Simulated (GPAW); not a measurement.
The system is Ti.

```xyz
2
Lattice="2.9500 0.0000 0.0000 -1.4750 2.5548 0.0000 0.0000 0.0000 4.6800" Properties=species:S:1:pos:R:3 pbc="T T T"
Ti    1.4750    0.8516    3.5100
Ti    0.0000    1.7032    1.1700
```

```yaml
Program: GPAW 26.7.0
Task: relaxation of cell and atoms
Functional: PBEsol
Dispersion: D3
Potentials_or_basis: PAW data sets generated in the run's folder for this functional
Cutoff: 600 eV
Basis: pw
k_mesh: 9 × 9 × 5
Occupations: fermi-dirac, width 0.05 eV
Spin: no spin polarisation
```

At the start: pressure -10.2 GPa; volume 17.64 Å³/atom.

Task: How do energy, volume and symmetry change on relaxing?

Result: Over 4 steps the energy falls by 46.1 meV/atom and the volume is 16.04 Å³/atom (-9.0 %); space group P6_3/mmc (No. 194, to 0.05 Å).

The path:
```
step  energy change (eV)  largest force (eV/Å)  pressure (GPa)  volume (Å³)
   1              0.0000                0.0000          -10.20        35.27
   2             -0.0434                0.0001           -7.95        34.43
   3             -0.0907                0.0000            0.73        31.89
   4             -0.0922                0.0000           -0.05        32.08
```

Final structure:
```
Ti
1.0
     2.86043    0.00000    0.00000
    -1.43022    2.47721    0.00000
     0.00000    0.00000    4.52770
Ti
2
Cartesian
  1.4302 0.8257 3.3958
  0.0000 1.6515 1.1319
```

Caveat: the real-space grid changes only in steps as the cell moves; pairwise dispersion overbinds metals, which lowers pressure and volume.

Run time: the PBEsol+D3 cell relaxation behind this (2 atoms in its input) needed 87 s on one thread of Arm Neoverse V2. The host was shared with other jobs.
